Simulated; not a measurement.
CaPd: what changed settings do

All trials start from this input:

```yaml
crystal:
  lattice:
    - [3.50568548, 0.0, 0.0]
    - [0.0, 3.50568548, 0.0]
    - [0.0, 0.0, 3.50568548]
  atoms:
    - { symbol: Ca, position: [0.0, 0.0, 0.0] }
    - { symbol: Pd, position: [0.5, 0.5, 0.5] }
basis:
  ecutwfc: 420
kpoints:
  mp_grid: { grid: [4, 4, 4] }
hamiltonian:
  xc: pbe
scf:
  occupations: { method: gaussian, width: 0.1 }
output:
  forces: true
  stress: true
  eigenvalues: true
```

Command:

```bash
dft run input.yaml --threads 1 --pin off --max-ram 1331MiB --backend cpu --events-out ev --progress --plain --runs-dir out
```

The run converges in 7 SCF iterations on 10 irreducible k-points: pressure 3.31 GPa, no gap.

These settings were drawn at random to show what each does; none of the numbers is a converged property of the crystal. Each trial's input is given as a difference from the reference's; energies are extrapolated to zero smearing where there is one, and pressure is positive in compression.

Trial 1 (volume scaled):

```diff
 crystal:
   lattice:
-    - [3.50568548, 0.0, 0.0]
-    - [0.0, 3.50568548, 0.0]
-    - [0.0, 0.0, 3.50568548]
+    - [3.5744418668, 0.0, 0.0]
+    - [0.0, 3.5744418668, 0.0]
+    - [0.0, 0.0, 3.5744418668]
 basis:
-  ecutwfc: 420
+  ecutwfc: "22 Ry"
+  ecutrho_ratio: 8
 kpoints:
-  mp_grid: { grid: [4, 4, 4] }
+  mp_grid: { grid: [5, 1, 2] }
 hamiltonian:
-  xc: pbe
+  xc: lda
 scf:
+  max_iter: 300
+dielectric:
+  field_mesh: kpoints
```

The program refuses the input:

```text
Error: dielectric: with output.stress: true / relax.cell: / md.ensemble: npt_langevin / elastic: — a dielectric run assembles no stress — the request is not carried onto its reference SCF, so the run would end without the tensor the deck asked for; drop the stress request and compute the stress in a separate scf run of the same crystal
```

Next try, with these keys changed back:

```diff
-dielectric:
-  field_mesh: kpoints
```

The run converges in 7 SCF iterations on 6 irreducible k-points: pressure -7.98 GPa, no gap. It warns that the cutoff lies under the recommended one, 420 eV for these potentials; that the mesh lowers the symmetry.

Trial 2 (volume scaled):

```diff
 crystal:
   lattice:
-    - [3.50568548, 0.0, 0.0]
-    - [0.0, 3.50568548, 0.0]
-    - [0.0, 0.0, 3.50568548]
+    - [3.4292427787, 0.0, 0.0]
+    - [0.0, 3.4292427787, 0.0]
+    - [0.0, 0.0, 3.4292427787]
 kpoints:
+  band_path: { path: [VBM, CBM], npoints: 5 }
```

The run converges in 7 SCF iterations on 10 irreducible k-points: energy 49.5 meV per atom above the reference, pressure 8.43 GPa, no gap.

Trial 3:

```diff
 basis:
-  ecutwfc: 420
+  ecutwfc: "30 Ry"
 scf:
+  eigensolver: { kind: davidson, full_accuracy: true }
+  max_iter: 56
```

The run converges in 6 SCF iterations on 10 irreducible k-points: energy 0.14 meV per atom above the reference, pressure 3.32 GPa, no gap. It warns that the cutoff lies under the recommended one, 420 eV for these potentials.

Trial 4:

```diff
 basis:
-  ecutwfc: 420
+  ecutwfc: 380
 hamiltonian:
-  xc: pbe
+  xc: pbesol
 scf:
+  max_iter: 30
+  convergence: { dr2_threshold: "1e-9 eV" }
```

The run converges in 9 SCF iterations on 10 irreducible k-points: pressure -0.16 GPa, no gap. It warns that the cutoff lies under the recommended one, 420 eV for these potentials; that the SCF threshold is loose for the stress.

Trial 5 (volume scaled):

```diff
 crystal:
   lattice:
-    - [3.50568548, 0.0, 0.0]
-    - [0.0, 3.50568548, 0.0]
-    - [0.0, 0.0, 3.50568548]
+    - [3.4750356859, 0.0, 0.0]
+    - [0.0, 3.4750356859, 0.0]
+    - [0.0, 0.0, 3.4750356859]
 hamiltonian:
-  xc: pbe
+  xc: pbesol
+relax:
+  adjacent_minimum: "off"
+  f_tol: 0.01
+  max_steps: 5
```

The relaxation ends after 1 step and 6 SCF iterations, 0.00 meV per atom in free energy under its start, at 20.98 Å³/atom: pressure 1.52 GPa, no gap. It warns that the SCF threshold is loose for the stress.

Trial 6:

```diff
 basis:
-  ecutwfc: 420
+  ecutwfc: "38 Ry"
 scf:
-  occupations: { method: gaussian, width: 0.1 }
+  occupations: { method: fermi_dirac, width: 0.01 }
```

The run converges in 7 SCF iterations on 10 irreducible k-points: energy 0.49 meV per atom above the reference, pressure 3.32 GPa, no gap.

Trial 7:

```diff
 basis:
+  xc_grid: 1
 hamiltonian:
-  xc: pbe
+  xc: blyp
 scf:
+  self_checks: high
```

The run converges in 7 SCF iterations on 10 irreducible k-points: pressure 5.80 GPa, no gap.

Trial 8:

```diff
 hamiltonian:
-  xc: pbe
+  xc: revpbe
```

The run converges in 7 SCF iterations on 10 irreducible k-points: pressure 5.28 GPa, no gap.

Wall time of the runs with 2 atoms in the input, where recorded: LDA single point, 1.6 s; revPBE single point, 2 s; PBEsol relaxation, 2.5 s; PBEsol single point, 2.8 s; PBE single point (4 runs), 0.38 to 20 s each; BLYP single point, 4.6 s. They ran on one thread (processor not recorded). The times give a sense of scale, and aren't a controlled comparison. The program was a development build.
